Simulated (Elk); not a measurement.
GaN:

```
Ga N
1.0
     0.00000    2.13524    2.13524
     2.13524    0.00000    2.13524
     2.13524    2.13524    0.00000
Ga N
1 1
Direct
  0.00000 0.00000 0.00000
  0.50000 0.50000 0.50000
```

Measurements of this composition are mostly on another form, of space group No. 186.

Base run:

* Program: Elk 11.2.3 (patched build)
* Functional: PBEsol
* Potentials or basis: APW+lo
* rgkmax: 8
* k mesh: 11 × 11 × 11
* Occupations: fermi-dirac, width 0.05 eV
* Spin: no spin polarisation

Its results: band gap on the k mesh 0.48 eV, indirect (least direct gap 2.37 eV).

Q: After a change of settings the same cell gave: band gap on the k mesh 0.56 eV, indirect (least direct gap 2.38 eV). Which change was it?
A. functional from PBEsol to TB-mBJ
B. functional from PBEsol to LDA
C. functional from PBEsol to PBE; tasks from [0, 21] to [0]

A: C.

Caveats: some core charge leaks from the spheres; the mesh misses the band edges, which the band path finds closer together (some runs); an odd mesh through Γ misses points on the zone boundary, where band edges often lie (some runs).

Wall time of the runs with 2 atoms in the input: LDA band structure, 14 s; PBEsol band structure, 14 s; PBE single point, 14 s; TB-mBJ band structure, 75 s. They ran on 2 threads of Arm Neoverse V1 or Arm Neoverse V2. Launch command: `OMP_NUM_THREADS=2 elk`. This isn't a like-for-like benchmark. The hosts were shared with other jobs, which can slow a run.
